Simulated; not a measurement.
**Na6MgCl8 — coordination and ³⁵Cl quadrupole coupling**

Cell: a Materials Project structure (computed, not necessarily an observed phase).

```cif
data_Na6MgCl8
_symmetry_space_group_name_H-M 'Fm-3m'
_symmetry_Int_Tables_number 225
_cell_length_a 11.1331
_cell_length_b 11.1331
_cell_length_c 11.1331
_cell_angle_alpha 90.000
_cell_angle_beta 90.000
_cell_angle_gamma 90.000
loop_
_atom_site_label
_atom_site_type_symbol
_atom_site_symmetry_multiplicity
_atom_site_Wyckoff_symbol
_atom_site_fract_x
_atom_site_fract_y
_atom_site_fract_z
Na Na 24 d 0.0000 0.2500 0.2500
Mg Mg 4 a 0.0000 0.0000 0.0000
Cl8 Cl 8 c 0.2500 0.2500 0.2500
Cl10 Cl 24 e 0.2273 0.5000 0.5000
```

One atom of each set is listed; the run and its k-mesh use a cell of 15 atoms with edges of 7.87, 7.87, 7.87 Å.

The numbers come from a DFT calculation (r2SCAN, plane waves and PAW, scalar-relativistic, 500 eV cutoff, Γ-centred 5×5×5 k-points, Fermi–Dirac smearing 0.02 eV).

Q(³⁵Cl) = -81.12 mb.

Task: Rank these Cl sites by |C_Q|, smallest first.
A. Cl10: 1 Mg at 2.53 Å, 4 Na at 2.79 Å
B. Cl8: 6 Na at 2.78 Å

Result: B (0 MHz, η = –), A (4.55 MHz, η = 0.00).

An axis of threefold or higher order runs through Cl10, so V_zz lies along it and η is zero. Cl8 sits on a cubic site, where every gradient vanishes.

Time and hardware: the run behind this (15 atoms in its input) took 49 s of wall time on one thread of Arm Neoverse V2. Launch command: `dft run input.yaml --threads 1 --pin off --max-ram 2560MiB --backend cpu --events-out ev --progress --plain --runs-dir out`. The host was shared, so the time is rough. The program was a development build.
